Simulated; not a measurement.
Wanted: the native input for a run.

```
Task                : single point
Functional          : PBE
Potentials or basis : all-electron LAPW, scalar-relativistic
Cutoff              : 303 eV (chosen from the basis error)
Basis error allowed : 0.001 eV/atom
k mesh              : 13 × 13 × 13
Occupations         : gaussian, width 0.018 eV
Spin                : collinear spin, ferromagnetic start
Starting moments    : [3.0] μB
```

Fe:

```
Fe
1.0
    -1.44300    1.44300    1.44300
     1.44300   -1.44300    1.44300
     1.44300    1.44300   -1.44300
Fe
1
Direct
  0.00000 0.00000 0.00000
```

The input as run:

input.yaml

```yaml
crystal:
  lattice:
    - [-1.443, 1.443, 1.443]
    - [1.443, -1.443, 1.443]
    - [1.443, 1.443, -1.443]
  atoms:
    - { symbol: Fe, position: [0.0, 0.0, 0.0], spin: 3.0 }
kpoints:
  mp_grid: { grid: [13, 13, 13] }
scf:
  occupations: { method: gaussian, width: 0.018 }
hamiltonian:
  xc: pbe
  pseudopotentials: { kind: all_electron, lapw: { basis_error: 0.001 } }
magnetization:
  spin_polarized: true
output:
  forces: true
  stress: true
  eigenvalues: true
```

Potentials or basis: all-electron LAPW, scalar-relativistic.

Run with:

```console
$ dft run input.yaml --threads 2 --pin off --max-ram 6144MiB --backend cpu --events-out ev --progress --plain --runs-dir out
```

It gave:

- Pressure: -9.8 GPa
- Band gap on the k mesh: none (metal or under the smearing width)
- Net moment: 2.24 μB per cell
- Absolute moment: 2.38 μB per cell
- Site moments: Fe +2.31 μB

Wall time 8.5 s on 2 threads of Arm Neoverse V1, on a shared host, peak memory 0.35 GiB.
